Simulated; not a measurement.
Crystal: Nb2AlC.

```xyz
8
Lattice="3.1226 0.0000 0.0000 -1.5613 2.7042 0.0000 0.0000 0.0000 13.9381" Properties=species:S:1:pos:R:3 pbc="T T T"
Nb    0.0000    1.8028    5.7181
Nb    1.5613    0.9014   12.6871
Nb    1.5613    0.9014    8.2200
Nb    0.0000    1.8028    1.2509
Al    1.5613    0.9014    3.4845
Al    0.0000    1.8028   10.4535
C     0.0000    0.0000    6.9690
C     0.0000    0.0000    0.0000
```

The cell is a database's computed one.

Base run:

| Quantity | Value |
| --- | --- |
| Program | unnamed code |
| Functional | PBEsol |
| Potentials or basis | built-in PAW |
| Cutoff | 420 eV (not typed: the program's choice for these potentials) |
| k mesh | 10 × 10 × 2 |
| Occupations | fermi-dirac, width 0.05 eV |
| Spin | no spin polarisation |

Its results: band gap on the k mesh none (metal or under the smearing width); pressure -6.1 GPa; largest force 0.732 eV/Å.

**Question.** The run is repeated on the same cell with these changes: functional from PBEsol to LDA. What comes out?

**Answer.** Band gap on the k mesh none (metal or under the smearing width); pressure -9.6 GPa; largest force 0.847 eV/Å.

LDA binds more tightly than PBEsol, so the same cell stands under less pressure.

Caveats: the PAW data sets come from PBE, with cores solved anew for the run's functional, which leaves a small shift of forces and pressure.

Wall times with 8 atoms in the input: PBEsol single point, 5.4 s on 4 threads of Intel Xeon at 2.5 GHz (Skylake/Cascade Lake); LDA band structure, 23 s on 4 threads of AMD EPYC (Zen 3). Launch command: `dft run input.yaml --threads 4 --pin off --max-ram 11264MiB --backend cpu --events-out ev --progress --plain --runs-dir out`. This isn't a like-for-like benchmark. The hosts were shared, so the times are rough. The program was a development build.
